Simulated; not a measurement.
An input and the part of its output that reports the observables at the nuclei.

The start is a structure deposited in the COD.

```yaml
crystal:
  lattice:
    - [1.6645003098, 0.9609997019, 8.32667]
    - [-1.6645003098, 0.9609997019, 8.32667]
    - [0.0, -1.9219994038, 8.32667]
  atoms:
    - { symbol: Al, position: [0.128, 0.128, 0.128] }
    - { symbol: Al, position: [0.872, 0.872, 0.872] }
    - { symbol: Al, position: [0.293, 0.293, 0.293] }
    - { symbol: Al, position: [0.707, 0.707, 0.707] }
    - { symbol: C, position: [0.217, 0.217, 0.217] }
    - { symbol: C, position: [0.783, 0.783, 0.783] }
    - { symbol: C, position: [0.0, 0.0, 0.0] }
kpoints:
  mp_grid: { grid: [11, 11, 11] }
scf:
  occupations: { method: fermi_dirac, width: 0.01 }
hamiltonian:
  xc: r2scan
  pseudopotentials: { kind: paw }
output:
  forces: true
  stress: true
  populations: true
  efg: { quadrupole_moments_barn: { Al: 0.1466 }, contact_densities: true }
relax:
  f_tol: 0.02
  max_steps: 60
```

```sh
dft run input.yaml --threads 1 --pin off --max-ram 3072MiB --backend cpu --events-out ev --progress --plain --runs-dir out
```

The run relaxes the ions first, and the block belongs to the relaxed positions.

Of the output, the block on the nuclei alone is shown; the set-up, the SCF iterations, energies, forces and stress are cut.

```
--- PAW observables at the nuclei: V_zz in 10²¹ V/m², potentials from the cell's mean, atoms counted from 1 ---
  atom   1  Al V_zz =    +4.627136   η = 0.0000   by run symmetry: allowed   C_q = +16.4021 MHz
            electrostatic potential = -1231.307142 V   contact ρ = 10064.826152 e/Å³
  atom   2  Al V_zz =    +4.627136   η = 0.0000   by run symmetry: allowed   C_q = +16.4021 MHz
            electrostatic potential = -1231.307142 V   contact ρ = 10064.826152 e/Å³
  atom   3  Al V_zz =    -4.004626   η = 0.0000   by run symmetry: allowed   C_q = -14.1955 MHz
            electrostatic potential = -1229.315926 V   contact ρ = 10064.534166 e/Å³
  atom   4  Al V_zz =    -4.004626   η = 0.0000   by run symmetry: allowed   C_q = -14.1955 MHz
            electrostatic potential = -1229.315926 V   contact ρ = 10064.534166 e/Å³
  atom   5  C  V_zz =    +1.105316   η = 0.0000   by run symmetry: allowed
            electrostatic potential = -418.172811 V   contact ρ = 864.852781 e/Å³
  atom   6  C  V_zz =    +1.105316   η = 0.0000   by run symmetry: allowed
            electrostatic potential = -418.172811 V   contact ρ = 864.852781 e/Å³
  atom   7  C  V_zz =    -0.708824   η = 0.0000   by run symmetry: allowed
            electrostatic potential = -415.967778 V   contact ρ = 865.126085 e/Å³
```

The relaxation (5 steps) took 1.8 min of wall time (1.8 min of CPU time) and 0.77 GiB at its peak, on 1 thread of Arm Neoverse V2 (aarch64; 8 cores open to the job, memory cap 3.0 GiB, no GPU), a shared host with a load of 0.3 a core.

With these PAW files V_zz is typically within 2 to 3 % of all-electron values, but misses above 10 % occur on Al.
